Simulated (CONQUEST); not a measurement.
# MoP: single point with PBEsol

MoP:

```
Mo P
1.0
     3.19100    0.00000    0.00000
     0.00000    3.22300    0.00000
     0.00000    0.00000    5.58240
Mo P
2 2
Direct
  0.00000 0.00000 0.00000
  0.00000 0.50000 0.50000
  0.50000 0.00000 0.33333
  0.50000 0.50000 0.83333
```

```
Program             : CONQUEST 1.3
Task                : single point
Functional          : PBEsol
Potentials or basis : PseudoDojo NC PBEsol, DZP, grid cutoff 120 Ha
k mesh              : 8 × 8 × 5
Occupations         : fermi-dirac, width 0.05 eV
Spin                : no spin polarisation
Solver              : diagonalisation
SCF tolerance       : 1e-06
```

```json
{
 "Pressure": "-0.4 GPa",
 "Largest force": "0.020 eV/Å",
 "Band gap on the k mesh": "none (metal or under the smearing width)",
 "Mulliken charges": "Mo +0.63; P -0.63 e"
}
```

Forces on the atoms (eV/Å):
```
Mo   0.000  0.000  0.013
Mo   0.000  0.000  0.013
P    0.000  0.000 -0.020
P    0.000  0.000 -0.020
```

Stress tensor (GPa, compression positive):
```
-0.22  0.00  0.00
 0.00 -0.51  0.00
 0.00  0.00 -0.61
```

Levels at points of the mesh, in eV from the Fermi level:
| k point | band 15 | band 16 | band 17 | band 18 | band 19 | band 20 | band 21 | band 22 | band 23 | band 24 |
| --- | --- | --- | --- | --- | --- | --- | --- | --- | --- | --- |
| (0.00, 0.00, 0.00) | -3.33 | -3.33 | -1.21 | -0.66 | -0.48 | 0.26 | 0.26 | 1.75 | 2.34 | 4.25 |
| (0.00, 0.50, 0.00) | -3.74 | -3.74 | -1.17 | -1.17 | -1.09 | -1.09 | 0.73 | 0.73 | 2.05 | 2.05 |
| (0.50, 0.00, 0.00) | -2.76 | -2.76 | -1.73 | -1.73 | -1.06 | 1.27 | 1.41 | 1.76 | 3.15 | 3.16 |
| (0.50, 0.50, 0.00) | -3.45 | -3.45 | -1.83 | -1.83 | 1.69 | 1.69 | 2.14 | 2.14 | 3.18 | 3.18 |

It took 2.2 min on 1 thread of Intel(R) Xeon(R) Platinum 8375C CPU @ 2.90GHz (Ice Lake), on a shared host, peak memory 0.8 GiB.

Caveat: Mulliken charges move with the basis; the box holds several primitive cells, so bands are folded and the points are those of the box's own zone; the basis of atomic orbitals isn't converged, which shifts pressures, moduli and gaps.
